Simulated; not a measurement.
MnS: equation of state with BLYP

The system is MnS.

```
Mn S
1.0
     3.95358    0.00000    0.00000
    -1.97679    3.42390    0.00000
     0.00000    0.00000    6.34253
Mn S
2 2
Direct
  0.66667 0.33333 0.49884
  0.33333 0.66667 0.99884
  0.33333 0.66667 0.62615
  0.66667 0.33333 0.12615
```

The cell is a database's computed one.

| Item | Value |
| --- | --- |
| Program | unnamed code |
| Task | equation of state |
| Functional | BLYP |
| Potentials or basis | built-in PAW |
| Cutoff | 420 eV |
| Density cutoff | 1680 eV |
| k mesh | 8 × 8 × 4 |
| Occupations | fermi-dirac, width 0.05 eV |
| Spin | collinear spin, ferromagnetic start |
| Starting moments | [4.0, 4.0, 0.0, 0.0] μB |

```yaml
Equilibrium_volume: "23.58 Å³/atom (rough: see the caveat)"
Bulk_modulus_at_fixed_shape_and_positions: 59 GPa (rough)
```

Energy against volume, from the lowest point:
```tsv
volume (Å³/atom)	energy (meV/atom)
20.176	88.55
20.606	66.29
21.035	46.94
21.464	30.61
21.893	17.37
22.323	7.22
22.752	0.00
```

All runs of the series together: 73 s on 2 threads of Arm Neoverse V1, with other jobs on the host.

Caveat: the potentials were made for another functional, which shifts forces and pressure; the fit is doubtful: noisy points or a state that changes with volume; the minimum lies near or beyond the end of the volumes run; the cell was scaled at fixed shape and fractional positions, which overstates the stiffness of a crystal with free parameters, most of all of layers and chains.
